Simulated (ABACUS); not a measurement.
# HgS (F-43m) in ABACUS: notebook

Runs on HgS. Level: PBE. Tasks: single point, relaxation of cell and atoms.

Everything below comes from runs of ABACUS 3.10.1. Logs are shortened: lines on timing, memory, paths and dates and some standing lists are left out, and cuts for length are marked.

## Step 1: The crystal as given

The structure is cubic, space group F-43m (No. 216). The conventional cell has a = 5.852 Å, b = 5.852 Å, c = 5.852 Å, α = 90.00°, β = 90.00°, γ = 90.00°. Hg (site symmetry -43m) has 4 S at 2.53 Å as nearest neighbours. S (site symmetry -43m) has 4 Hg at 2.53 Å as nearest neighbours.

Measurements of this composition are mostly on another form, of space group No. 152.

## Step 2: Single point, PBE

run_abacus.py reads:

```python
"""ABACUS run from a structure file: ASE reads it, the script writes STRU, KPT and INPUT."""
import re
import subprocess
from ase.io import read
from ase.units import Bohr

atoms = read("POSCAR")
atoms = atoms[(-atoms.numbers).argsort(kind="stable")]  # ABACUS lists atoms element by element
pseudo = {'Hg': '80_Hg_20_1.9_2.5_pbe_n_v1.0.upf', 'S': '16_S_6_1.8_1.9_pbe_n_v1.0.upf'}
orbital = {'Hg': 'Hg_confined-atom_7au_2s1p1d.orb', 'S': 'S_confined-atom_7au_1s1p.orb'}
magmoms = None
kmesh = [7, 7, 7]
params = {
    'suffix': 'HgS',
    'calculation': 'scf',
    'basis_type': 'lcao',
    'pseudo_dir': './',
    'orbital_dir': './',
    'symmetry': 1,
    'dft_functional': 'pbe',
    'ecutwfc': 100,
    'pseudo_rcut': 10,
    'nspin': 1,
    'nbands': 14,
    'ks_solver': 'genelpa',
    'smearing_method': 'fd',
    'smearing_sigma': 0.00367493,
    'scf_thr': 1e-07,
    'scf_nmax': 100,
    'mixing_type': 'broyden',
    'mixing_beta': 0.7,
    'cal_force': 1,
    'cal_stress': 1,
    'out_mul': 1,
    'out_chg': 1,
}

symbols = atoms.get_chemical_symbols()
elements = list(dict.fromkeys(symbols))
lines = ["ATOMIC_SPECIES"] + [f"{e} {atoms.get_masses()[symbols.index(e)]:.4f} {pseudo[e]}" for e in elements]
if orbital:
    lines += ["", "NUMERICAL_ORBITAL"] + [orbital[e] for e in elements]
lines += ["", "LATTICE_CONSTANT", f"{1 / Bohr:.10f}", "", "LATTICE_VECTORS"]
lines += [" ".join(f"{x:.10f}" for x in v) for v in atoms.cell]
lines += ["", "ATOMIC_POSITIONS", "Direct"]
for e in elements:
    lines += ["", e, "0.0", str(symbols.count(e))]
    for i, p in enumerate(atoms.get_scaled_positions(wrap=False)):
        if symbols[i] == e:
            mag = "" if magmoms is None else " mag " + " ".join(str(x) for x in (magmoms[i] if isinstance(magmoms[i], list) else [magmoms[i]]))
            lines.append(" ".join(f"{x:.10f}" for x in p) + " 1 1 1" + mag)
open("STRU", "w").write("\n".join(lines) + "\n")
open("KPT", "w").write("K_POINTS\n0\nGamma\n%d %d %d 0 0 0\n" % tuple(kmesh))
open("INPUT", "w").write("INPUT_PARAMETERS\n" + "".join(f"{k:<20s}{v}\n" for k, v in params.items()))

done = subprocess.run(['mpirun', '-np', '4', 'abacus'])
if done.returncode:
    raise SystemExit(done.returncode)
log = open("OUT.HgS/running_scf.log").read()
print("final energy (eV):", re.findall(r"FINAL_ETOT_IS (\S+)", log))
```

POSCAR reads:

```
HgS
1.0
    0.0000000000      2.9258500000      2.9258500000
    2.9258500000      0.0000000000      2.9258500000
    2.9258500000      2.9258500000      0.0000000000
Hg S
1 1
Direct
    0.0000000000      0.0000000000      0.0000000000
    0.7500000000      0.7500000000      0.7500000000
```

Potentials or basis: SPMS ONCV 1.0 PBE, SZ LCAO (the cutoffs set its grid).

Command:

```bash
OMP_NUM_THREADS=1 python run_abacus.py > log
```

running log:

```text
ABACUS v3.10.1

               Atomic-orbital Based Ab-initio Computation at UStc

 ------------------------------------------------------------------------------------

 READING GENERAL INFORMATION
                           global_out_dir = OUT.HgS/
                           global_in_card = INPUT
                               pseudo_dir = ./
                              orbital_dir = ./
                                    DSIZE = 4
                                    GSIZE = 1

 READING UNITCELL INFORMATION
                                    ntype = 2
                  lattice constant (Bohr) = 1.88973
              lattice constant (Angstrom) = 1

 READING ATOM TYPE 1
                               atom label = Hg
                      L=0, number of zeta = 2
                      L=1, number of zeta = 1
                      L=2, number of zeta = 1
             number of atom for this type = 1

 READING ATOM TYPE 2
                               atom label = S
                      L=0, number of zeta = 1
                      L=1, number of zeta = 1
             number of atom for this type = 1

                        TOTAL ATOM NUMBER = 2
DIRECT COORDINATES
    atom                   x                   y                   z     mag                  vx                  vy                  vz
taud_Hg1            0.0000000000        0.0000000000        0.0000000000  0.0000        0.0000000000        0.0000000000        0.0000000000
taud_S1            0.7500000000        0.7500000000        0.7500000000  0.0000        0.0000000000        0.0000000000        0.0000000000

                          Volume (Bohr^3) = 338.051
                             Volume (A^3) = 50.094

 Lattice vectors: (Cartesian coordinate: in unit of a_0)
                   +0            +2.92585            +2.92585
             +2.92585                  +0            +2.92585
             +2.92585            +2.92585                  +0
 Reciprocal vectors: (Cartesian coordinate: in unit of 2 pi/a_0)
            -0.170891           +0.170891           +0.170891
            +0.170891           -0.170891           +0.170891
            +0.170891           +0.170891           -0.170891
 The esolver type has been set to : ksdft_lcao

                PAO radial cut off (Bohr) = 10

 Read in pseudopotential file is 80_Hg_20_1.9_2.5_pbe_n_v1.0.upf
                     pseudopotential type = NC
          exchange-correlation functional = PBE
                 nonlocal core correction = 1
                        valence electrons = 20
                                     lmax = 3
                           number of zeta = 4
                     number of projectors = 7
                           L of projector = 0
                           L of projector = 0
                           L of projector = 1
                           L of projector = 1
                           L of projector = 2
                           L of projector = 2
                           L of projector = 3
                PAO radial cut off (Bohr) = 10

 Read in pseudopotential file is 16_S_6_1.8_1.9_pbe_n_v1.0.upf
                     pseudopotential type = NC
          exchange-correlation functional = PBE
                 nonlocal core correction = 1
                        valence electrons = 6
                                     lmax = 2
                           number of zeta = 2
                     number of projectors = 6
                           L of projector = 0
                           L of projector = 0
                           L of projector = 1
                           L of projector = 1
                           L of projector = 2
                           L of projector = 2
     initial pseudo atomic orbital number = 14

 SETUP THE ELECTRONS NUMBER
            electron number of element Hg = 20
      total electron number of element Hg = 20
             electron number of element S = 6
       total electron number of element S = 6
            AUTOSET number of electrons:  = 26
                           occupied bands = 13
                                   NLOCAL = 14
                                   NBANDS = 14
                                   NBANDS = 14
                                   NLOCAL = 14

%%%%%%%%%%%%%%%%%%%%%%%%%%%%%%%%%%%%%%%%%%%%%%%%%%%%%%%%%%%%%%%%%%%%%%%%%%%%%%%%%%%%%%%%%%%%%%%%%%%%%%%%%%
[... 93 lines left out ...]
                     BRAVAIS LATTICE NAME = 02. Cubic I (body-centered)
                                    ibrav = 2
                       right hand lattice = 1
                        ROTATION MATRICES = 48
                               nkstot_ibz = 20
K-POINTS REDUCTION ACCORDING TO SYMMETRY
     IBZ    DIRECT_X    DIRECT_Y    DIRECT_Z  WEIGHT  ibz2bz
       1  0.00000000  0.00000000  0.00000000  0.0029       0
       2  0.14285714  0.14285714  0.14285714  0.0233       1
       3  0.28571429  0.28571429  0.28571429  0.0233       2
       4  0.42857143  0.42857143  0.42857143  0.0233       3
       5  0.14285714  0.14285714  0.00000000  0.0175       8
       6  0.28571429  0.14285714  0.28571429  0.0700       9
[... 12 lines left out ...]
      19 -0.42857143  0.42857143  0.14285714  0.0700      74
      20 -0.28571429  0.42857143  0.28571429  0.0700      75

                               nkstot now = 20
[... K-POINTS DIRECT COORDINATES: 20 rows ...]

           k-point number in this process = 20
       minimum distributed K point number = 20
[... stars of the k points ...]

[... K-POINTS CARTESIAN COORDINATES: 20 rows ...]

[... K-POINTS DIRECT COORDINATES: 20 rows ...]

 SETUP PLANE WAVES FOR WAVE FUNCTIONS
     energy cutoff for wavefunc (unit:Ry) = 100
              fft grid for wave functions = [ 50, 50, 50 ]
                    number of plane waves = 7239
                         number of sticks = 499

 PARALLEL PW FOR WAVE FUNCTIONS
     PROC   COLUMNS(POT)             PW
        1            125           1811
        2            125           1811
        3            124           1808
        4            125           1809
 --------------- sum -------------------
        4            499           7239

 SET NONLOCAL PSEUDOPOTENTIAL PROJECTORS
 SET NONLOCAL PSEUDOPOTENTIAL PROJECTORS
 max number of nonlocal projetors among all species is 7

 -------------------------------------------
 SELF-CONSISTENT
 -------------------------------------------

 SETUP SEARCHING RADIUS FOR PROGRAM TO SEARCH ADJACENT ATOMS
                  longest orb rcut (Bohr) = 7
   longest nonlocal projector rcut (Bohr) = 2.54
                     search radius (Bohr) = 19.1
              searching radius is (Bohr)) = 19.1
         searching radius unit is (Bohr)) = 1.89
                         PeriodicBoundary = 1
                        Radius(unit:lat0) = 10.1
                                   glayer = [ 4, 4, 4 ]
                             glayer_minus = [ 3, 3, 3 ]

Find the coordinate range of the input atom(unit:lat0).
                                  min_tau = [ -17.6, -17.6, -17.6 ]
                                  max_tau = [ 21.9, 21.9, 21.9 ]
                                BoxNumber = [ 7, 7, 7 ]

 SETUP EXTENDED REAL SPACE GRID FOR GRID INTEGRATION
                          real space grid = [ 50, 50, 50 ]
                 big cell numbers in grid = [ 10, 10, 10 ]
             meshcell numbers in big cell = [ 5, 5, 5 ]
                        extended fft grid = [ 11, 11, 11 ]
                dimension of extened grid = [ 33, 33, 33 ]
                            UnitCellTotal = 125
              Atom number in sub-FFT-grid = 2
    Local orbitals number in sub-FFT-grid = 14
                                ParaV.nnr = 3051
                                 init_chg = atomic

 LCAO ALGORITHM --------------- ION=   1  ELEC=   1--------------------------------

 Density error is 0.0688007911288
----------------------------------------------------------
     Energy           Rydberg                 eV
----------------------------------------------------------
 E_KohnSham     -348.5920455522      -4742.8380969860
 E_Harris       -350.3967133352      -4767.3918618308
 E_Fermi        0.6066474531         8.2538620392
----------------------------------------------------------
[... 80 lines left out ...]
 Density error is 4.40626572923e-09
----------------------------------------------------------
     Energy           Rydberg                 eV
----------------------------------------------------------
 E_KohnSham     -348.6164432100      -4743.1700441499
 E_KS(sigma->0) -348.6164099878      -4743.1695921385
 E_Harris       -348.6164429384      -4743.1700404538
 E_band         -35.2914162210       -480.1643510948
 E_one_elec     -195.3926767114      -2658.4537507465
 E_Hartree      103.1060362006       1402.8295905221
 E_xc           -58.1526134258       -791.2068961823
 E_Ewald        -198.1771228290      -2696.3380837205
 E_entropy(-TS) -0.0000664444        -0.0009040227
 E_descf        0.0000000000         0.0000000000
 E_exx          0.0000000000         0.0000000000
 E_Fermi        0.7304527383         9.9383193610
----------------------------------------------------------

 charge density convergence is achieved
 final etot is -4743.1700441 eV
 EFERMI = 9.938319361 eV

 STATE ENERGY(eV) AND OCCUPATIONS    NSPIN == 1
 1/20 kpoint (Cartesian) = 0.0000 0.0000 0.0000 (1439 pws)
       1       -106.032     0.00583090
       2       -54.3880     0.00583090
       3       -54.3880     0.00583090
       4       -54.3880     0.00583090
       5       -3.46385     0.00583090
       6        1.43413     0.00583090
       7        1.43413     0.00583090
       8        1.43413     0.00583090
       9        2.14671     0.00583090
      10        2.14671     0.00583090
      11        8.76149     0.00583090
      12        9.88219     0.00439933
      13        9.88219     0.00439933
      14        9.88219     0.00439933
[... 66 lines left out ...]
       1       -106.032       0.139942
       2       -54.3884       0.139942
       3       -54.3881       0.139942
       4       -54.3881       0.139942
       5       -3.02579       0.139942
       6        1.50538       0.139942
       7        1.61704       0.139942
       8        1.66045       0.139942
       9        2.11858       0.139942
      10        2.19492       0.139942
      11        6.34708       0.139942
      12        9.09269       0.139942
      13        9.10698       0.139942
      14        12.0180    1.20911e-19

[... levels at 14 further k points ...]

 correction force for each atom along direction 1 is -0.171514
 correction force for each atom along direction 2 is -0.0694265
 correction force for each atom along direction 3 is -0.0819753
------------------------------------------------------------------------------------------
 TOTAL-FORCE (eV/Angstrom)
------------------------------------------------------------------------------------------
                       Hg1         0.0000000000         0.0000000000         0.0000000000
                        S1         0.0000000000         0.0000000000         0.0000000000
------------------------------------------------------------------------------------------

----------------------------------------------------------------
 TOTAL-STRESS (KBAR)
----------------------------------------------------------------
       171.9341116445        -0.0000000000        -0.0000000000
        -0.0000000000       171.9341116445         0.0000000000
        -0.0000000000         0.0000000000       171.9341116445
----------------------------------------------------------------
 TOTAL-PRESSURE: 171.934112 KBAR

 --------------------------------------------
 !FINAL_ETOT_IS -4743.1700441498796863 eV
 --------------------------------------------
```

It took 2.2 s on 4 MPI ranks of Intel Xeon Platinum 8488C (Sapphire Rapids), shared host; peak memory 0.36 GiB.

The run converged, but some of its settings lie outside the range that counts as converged, so its numbers aren't taken as properties of the crystal.

Results:

- Free energy: -4743.1700 eV
- Pressure: 17.2 GPa
- Band gap on the k mesh: none (metal or under the smearing width)
- Mulliken charges: Hg +0.82; S -0.82 e

Caveat: the atomic orbitals were generated for these runs and aren't a published set; Mulliken charges move with the basis; the basis of atomic orbitals isn't converged, which shifts pressures, moduli and gaps.

## Step 3: Relaxation of cell and atoms, PBE

Edit run_abacus.py of step 2 so:

```diff
@@ -3,2 +3,4 @@
 import subprocess
+import spglib
+from ase import Atoms
 from ase.io import read
@@ -6,3 +8,5 @@
 
-atoms = read("POSCAR")
+atoms = read("HgS.cif")
+cell, frac, numbers = spglib.standardize_cell((atoms.cell[:], atoms.get_scaled_positions(), atoms.numbers), to_primitive=True, symprec=1e-4)
+atoms = Atoms(numbers=numbers, cell=cell, scaled_positions=frac, pbc=True)  # the primitive cell
 atoms = atoms[(-atoms.numbers).argsort(kind="stable")]  # ABACUS lists atoms element by element
@@ -14,3 +18,3 @@
     'suffix': 'HgS',
-    'calculation': 'scf',
+    'calculation': 'cell-relax',
     'basis_type': 'lcao',
@@ -34,3 +38,7 @@
     'out_mul': 1,
-    'out_chg': 1,
+    'relax_nmax': 60,
+    'force_thr_ev': 0.02,
+    'relax_method': 'cg',
+    'out_stru': 1,
+    'stress_thr': 0.5,
 }
@@ -58,3 +66,3 @@
     raise SystemExit(done.returncode)
-log = open("OUT.HgS/running_scf.log").read()
+log = open("OUT.HgS/running_cell-relax.log").read()
 print("final energy (eV):", re.findall(r"FINAL_ETOT_IS (\S+)", log))
```

HgS.cif reads:

```cif
data_HgS
_cell_length_a 5.85170000
_cell_length_b 5.85170000
_cell_length_c 5.85170000
_cell_angle_alpha 90.00000000
_cell_angle_beta 90.00000000
_cell_angle_gamma 90.00000000
_space_group_name_H-M_alt 'F-43m'
_space_group_name_Hall 'F -4 2 3'
_space_group_IT_number 216
loop_
_space_group_symop_operation_xyz
'x,y,z'
'y,-x,-z'
'-x,-y,z'
'-y,x,-z'
'x,-y,-z'
'y,x,z'
'-x,y,-z'
'-y,-x,z'
'z,x,y'
'-z,y,-x'
'z,-x,-y'
'-z,-y,x'
'-z,x,-y'
'z,y,x'
'-z,-x,y'
'z,-y,-x'
'y,z,x'
'-x,-z,y'
'-y,z,-x'
'x,-z,-y'
'-y,-z,x'
'x,z,y'
'y,-z,-x'
'-x,z,-y'
'x,y+1/2,z+1/2'
'y,-x+1/2,-z+1/2'
'-x,-y+1/2,z+1/2'
'-y,x+1/2,-z+1/2'
'x,-y+1/2,-z+1/2'
'y,x+1/2,z+1/2'
'-x,y+1/2,-z+1/2'
'-y,-x+1/2,z+1/2'
'z,x+1/2,y+1/2'
'-z,y+1/2,-x+1/2'
'z,-x+1/2,-y+1/2'
'-z,-y+1/2,x+1/2'
'-z,x+1/2,-y+1/2'
'z,y+1/2,x+1/2'
'-z,-x+1/2,y+1/2'
'z,-y+1/2,-x+1/2'
'y,z+1/2,x+1/2'
'-x,-z+1/2,y+1/2'
'-y,z+1/2,-x+1/2'
'x,-z+1/2,-y+1/2'
'-y,-z+1/2,x+1/2'
'x,z+1/2,y+1/2'
'y,-z+1/2,-x+1/2'
'-x,z+1/2,-y+1/2'
'x+1/2,y,z+1/2'
'y+1/2,-x,-z+1/2'
'-x+1/2,-y,z+1/2'
'-y+1/2,x,-z+1/2'
'x+1/2,-y,-z+1/2'
'y+1/2,x,z+1/2'
'-x+1/2,y,-z+1/2'
'-y+1/2,-x,z+1/2'
'z+1/2,x,y+1/2'
'-z+1/2,y,-x+1/2'
'z+1/2,-x,-y+1/2'
'-z+1/2,-y,x+1/2'
'-z+1/2,x,-y+1/2'
'z+1/2,y,x+1/2'
'-z+1/2,-x,y+1/2'
'z+1/2,-y,-x+1/2'
'y+1/2,z,x+1/2'
'-x+1/2,-z,y+1/2'
'-y+1/2,z,-x+1/2'
'x+1/2,-z,-y+1/2'
'-y+1/2,-z,x+1/2'
'x+1/2,z,y+1/2'
'y+1/2,-z,-x+1/2'
'-x+1/2,z,-y+1/2'
'x+1/2,y+1/2,z'
'y+1/2,-x+1/2,-z'
'-x+1/2,-y+1/2,z'
'-y+1/2,x+1/2,-z'
'x+1/2,-y+1/2,-z'
'y+1/2,x+1/2,z'
'-x+1/2,y+1/2,-z'
'-y+1/2,-x+1/2,z'
'z+1/2,x+1/2,y'
'-z+1/2,y+1/2,-x'
'z+1/2,-x+1/2,-y'
'-z+1/2,-y+1/2,x'
'-z+1/2,x+1/2,-y'
'z+1/2,y+1/2,x'
'-z+1/2,-x+1/2,y'
'z+1/2,-y+1/2,-x'
'y+1/2,z+1/2,x'
'-x+1/2,-z+1/2,y'
'-y+1/2,z+1/2,-x'
'x+1/2,-z+1/2,-y'
'-y+1/2,-z+1/2,x'
'x+1/2,z+1/2,y'
'y+1/2,-z+1/2,-x'
'-x+1/2,z+1/2,-y'
loop_
_atom_site_label
_atom_site_type_symbol
_atom_site_symmetry_multiplicity
_atom_site_Wyckoff_symbol
_atom_site_fract_x
_atom_site_fract_y
_atom_site_fract_z
_atom_site_occupancy
Hg1 Hg 4 a 0.0000000000 0.0000000000 0.0000000000 1
S1 S 4 c 0.2500000000 0.2500000000 0.2500000000 1
```

Potentials or basis: SPMS ONCV 1.0 PBE, SZ LCAO (the cutoffs set its grid).

Command:

```bash
OMP_NUM_THREADS=1 python run_abacus.py > log
```

It took 20 s on 4 MPI ranks of Intel Xeon Platinum 8488C (Sapphire Rapids), shared host; peak memory 0.36 GiB.

These settings aren't checked as converged: the numbers below hold their error.

Results:

```
Free energy                            : -4743.8480 eV
Relaxed volume                         : 33.62 Å³/atom
Relaxed cell                           : a = 4.564 Å, b = 4.564 Å, c = 4.564 Å, α = 60.00°, β = 60.00°, γ = 60.00°
Space group after relaxing (to 0.05 Å) : F-43m (No. 216)
Energy gained by relaxing              : 339.0 meV/atom
Ionic steps                            : 31
Pressure after relaxing                : 0.0 GPa
Mulliken charges                       : Hg +0.64; S -0.64 e
```

Caveat: the atomic orbitals were generated for these runs and aren't a published set; the volume moved by over 15 %; Mulliken charges move with the basis; the volume moved by +34 % from the deposited cell, more than functionals usually miss; the basis of atomic orbitals isn't converged, which shifts pressures, moduli and gaps.
